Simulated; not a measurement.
# Sensitivity of the gradients in Na₄Ti₃O₈ to the input

Cell: a Materials Project structure (computed, not necessarily an observed phase).

```
CELL_PARAMETERS angstrom
5.28133 -3.07996 0.00000
5.28133 3.07996 0.00000
-3.58870 0.00000 5.46820
ATOMIC_POSITIONS crystal
Na 0.00000 0.00000 0.00000
Na 0.00000 0.50000 0.00000
Na 0.50000 0.00000 0.00000
Na 0.50000 0.50000 0.50000
Ti 0.00000 0.50000 0.50000
Ti 0.50000 0.00000 0.50000
Ti 0.00000 0.00000 0.50000
O 0.76632 0.76632 0.29975
O 0.25177 0.25177 0.30646
O 0.75044 0.19293 0.68744
O 0.19293 0.75044 0.68744
O 0.24956 0.80707 0.31256
O 0.80707 0.24956 0.31256
O 0.74823 0.74823 0.69354
O 0.23368 0.23368 0.70025
```

Atoms are numbered from 1 in the order listed; like atoms form one site, named after its first atom.

Reference run. All values are calculated (DFT, PBE, plane waves and PAW (field gradients read without the response of the frozen cores, which leaves them typically 4 to 6 % off), scalar-relativistic, 420 eV cutoff, Γ-centred 4×4×4 k-points, Fermi–Dirac smearing 0.02 eV), not measured.

Q: The input is changed as follows: `kpoints.mp_grid.grid`: [4, 4, 4] → [2, 2, 2]; `crystal.symmetry`: not typed → {detect: false}. What happens to V_zz (10²¹ V/m²) and η?

A: 

| site | atom | V_zz reference | η reference | V_zz changed | η changed |
| --- | --- | --- | --- | --- | --- |
| Na1 | 1 | -1.81 | 0.13 | -1.81 | 0.13 |
| Na2 | 2 | -0.87 | 0.76 | -0.86 | 0.77 |
| Na4 | 4 | 0.96 | 0.18 | 0.96 | 0.18 |
| Ti5 | 5 | 6.76 | 0.58 | 6.82 | 0.58 |
| Ti7 | 7 | 6.83 | 0.32 | 6.91 | 0.32 |
| O8 | 8 | -2.16 | 0.24 | -2.10 | 0.24 |
| O9 | 9 | -4.47 | 0.06 | -4.38 | 0.02 |
| O10 | 10 | -3.13 | 0.45 | -3.03 | 0.46 |

The largest change of V_zz is on O10, from -3.13 to -3.03. In per cent, |V_zz| changes by -1 to 0 on Na, +1 on Ti, -3 to -2 on O (all sites that start above 0.5). SCF iterations: 9 and 9. In the changed run the k-mesh is coarser than the standard one, so its values aren't converged ones.

Of two timed runs behind this (inputs of 15 atoms), the shorter took 6.8 s of wall time and the longer 16 s, on one thread of Intel Xeon Platinum 8488C (Sapphire Rapids). Launch command: `dft run input.yaml --threads 1 --pin off --max-ram 3072MiB --backend cpu --events-out ev --progress --plain --runs-dir out`. The hosts were shared, and the program was a development build.
